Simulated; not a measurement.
# Mo3Se4: the cost of one run

Method: DFT PBE, plane waves, PAW, scalar-relativistic, no spin polarisation.

**1. The starting structure**

The cell holds 14 atoms (Mo6Se8): a = 6.675 Å, b = 6.675 Å, c = 6.675 Å, α = 91.58°, β = 91.58°, γ = 91.58°.

Coordinates:

```xyz
14
Lattice="4.7847 2.7625 3.7463 -4.7847 2.7625 3.7463 0.0000 -5.5249 3.7463" Properties=species:S:1:pos:R:3 pbc="T T T"
Mo   -0.9086   -1.2605    4.4281
Mo    1.5460   -0.1566    4.4281
Mo   -0.6373    1.4171    4.4281
Mo    0.9086    1.2605    6.8107
Mo   -1.5460    0.1566    6.8107
Mo    0.6373   -1.4172    6.8107
Se    1.2048   -2.7150    4.6877
Se    1.7488    2.4009    4.6877
Se   -2.9536    0.3141    4.6877
Se   -1.2048    2.7150    6.5511
Se   -1.7488   -2.4009    6.5511
Se    2.9536   -0.3141    6.5511
Se    0.0000    0.0000    2.4017
Se    0.0000    0.0000    8.8370
```

**2. The run**

input.yaml reads:

```yaml
crystal:
  lattice:
    - [4.78474243, 2.76247083, 3.74625711]
    - [-4.78474243, 2.76247083, 3.74625711]
    - [0.0, -5.52494616, 3.74625379]
  atoms:
    - { symbol: Mo, position: [0.223, 0.4129, 0.5461] }
    - { symbol: Mo, position: [0.5461, 0.223, 0.4129] }
    - { symbol: Mo, position: [0.4129, 0.5461, 0.223] }
    - { symbol: Mo, position: [0.777, 0.5871, 0.4539] }
    - { symbol: Mo, position: [0.4539, 0.777, 0.5871] }
    - { symbol: Mo, position: [0.5871, 0.4539, 0.777] }
    - { symbol: Se, position: [0.3792, 0.1274, 0.7447] }
    - { symbol: Se, position: [0.7447, 0.3792, 0.1274] }
    - { symbol: Se, position: [0.1274, 0.7447, 0.3792] }
    - { symbol: Se, position: [0.6208, 0.8726, 0.2553] }
    - { symbol: Se, position: [0.2553, 0.6208, 0.8726] }
    - { symbol: Se, position: [0.8726, 0.2553, 0.6208] }
    - { symbol: Se, position: [0.2137, 0.2137, 0.2137] }
    - { symbol: Se, position: [0.7863, 0.7863, 0.7863] }
kpoints:
  mp_grid: { grid: [2, 2, 2] }
magnetization:
  spin_polarized: false
scf:
  occupations: { method: fermi_dirac, width: 0.1 }
hamiltonian:
  pseudopotentials: { kind: paw }
  xc: pbe
basis:
  ecutwfc: 420
md:
  timestep: 3.0
  n_steps: 40
  ensemble: nvt_langevin
  temperature: 900.0
  initial_velocities: maxwell_boltzmann
  seed: 407933
```

Launch:

```bash
dft run input.yaml --threads 2 --pin off --max-ram 2560MiB --backend cpu --events-out ev --progress --plain --runs-dir out
```

What time and memory should one allow on 2 threads of Arm Neoverse N1, shared host?

About 9.2 min, with a peak of 1.1 GiB.
